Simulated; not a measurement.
**Relaxation path: ScIn$_{3}$**

DFT, PBE, PAW with the program's default frozen-core files, scalar-relativistic; a Γ-centred 8×8×8 k mesh, Fermi–Dirac smearing of 0.05 eV, no spin polarisation. The run relaxes cell and atoms at a target pressure of 0 GPa.

Command: `dft run input.yaml --threads 1 --pin off --max-ram 3072MiB --backend cpu --events-out ev --progress --plain --runs-dir out` It took 29 s on 1 thread of Arm Neoverse V1, on a shared host, peak memory 0.41 GiB.

```yaml
crystal:
  lattice:
    - [4.46, 0.0, 0.0]
    - [0.0, 4.46, 0.0]
    - [0.0, 0.0, 4.46]
  atoms:
    - { symbol: Sc, position: [0.0, 0.0, 0.0] }
    - { symbol: In, position: [0.0, 0.5, 0.5] }
    - { symbol: In, position: [0.5, 0.0, 0.5] }
    - { symbol: In, position: [0.5, 0.5, 0.0] }
kpoints:
  mp_grid: { grid: [8, 8, 8] }
scf:
  occupations: { method: fermi_dirac, width: 0.05 }
hamiltonian:
  xc: pbe
  pseudopotentials: { kind: paw }
output:
  forces: true
  stress: true
  write_density: true
  write_potential: true
  elf: true
  volumetric_format: npy
relax:
  f_tol: 0.005
  max_steps: 50
  cell: {}
```

Each step lists its free energy a cell above the last geometry, the pressure, the cell vectors (Å), and Cartesian positions (Å) with forces (eV/Å).

The first step:

```
step 1  dF = 46.62 meV  P = 3.35 GPa
  cell 4.4600 0.0000 0.0000  0.0000 4.4600 0.0000  0.0000 0.0000 4.4600
  Sc 0.0000 0.0000 0.0000   0.0000 0.0000 0.0000
  In 0.0000 2.2300 2.2300   0.0000 0.0000 0.0000
  In 2.2300 0.0000 2.2300   0.0000 0.0000 0.0000
  In 2.2300 2.2300 0.0000   0.0000 0.0000 0.0000
```

Task: Where does the relaxation end, and by which steps?

Result: After 4 geometries, with conventional a, b, c = 4.539, 4.539, 4.539 Å, at 23.386 Å³/atom (+5.44 % against the start) in space group Pm-3m, with a shortest distance of 3.210 Å. The further steps:
```
step 2  dF = 11.76 meV  P = -1.39 GPa
  cell 4.5795 0.0000 0.0000  0.0000 4.5795 0.0000  0.0000 0.0000 4.5795
  Sc 0.0000 0.0000 0.0000   0.0000 0.0000 0.0000
  In 0.0000 2.2898 2.2898   0.0000 0.0000 0.0000
  In 2.2898 0.0000 2.2898   0.0000 0.0000 0.0000
  In 2.2898 2.2898 0.0000   0.0000 0.0000 0.0000
step 3  dF = 0.16 meV  P = -0.14 GPa
  cell 4.5432 0.0000 0.0000  0.0000 4.5432 0.0000  0.0000 0.0000 4.5432
  Sc 0.0000 0.0000 0.0000   0.0000 0.0000 0.0000
  In 0.0000 2.2716 2.2716   0.0000 0.0000 0.0000
  In 2.2716 0.0000 2.2716   0.0000 0.0000 0.0000
  In 2.2716 2.2716 0.0000   0.0000 0.0000 0.0000
step 4  dF = 0.00 meV  P = 0.00 GPa
  cell 4.5395 0.0000 0.0000  0.0000 4.5395 0.0000  0.0000 0.0000 4.5395
  Sc 0.0000 0.0000 0.0000   0.0000 0.0000 0.0000
  In 0.0000 2.2697 2.2697   0.0000 0.0000 0.0000
  In 2.2697 0.0000 2.2697   0.0000 0.0000 0.0000
  In 2.2697 2.2697 0.0000   0.0000 0.0000 0.0000
step 5  dF = -1.26 meV  P = -0.01 GPa  (same geometry on a basis chosen anew; earlier energies don't compare to the last digit)
  cell 4.5395 0.0000 0.0000  0.0000 4.5395 0.0000  0.0000 0.0000 4.5395
  Sc 0.0000 0.0000 0.0000   0.0000 0.0000 0.0000
  In 0.0000 2.2697 2.2697   0.0000 0.0000 0.0000
  In 2.2697 0.0000 2.2697   0.0000 0.0000 0.0000
  In 2.2697 2.2697 0.0000   0.0000 0.0000 0.0000
```
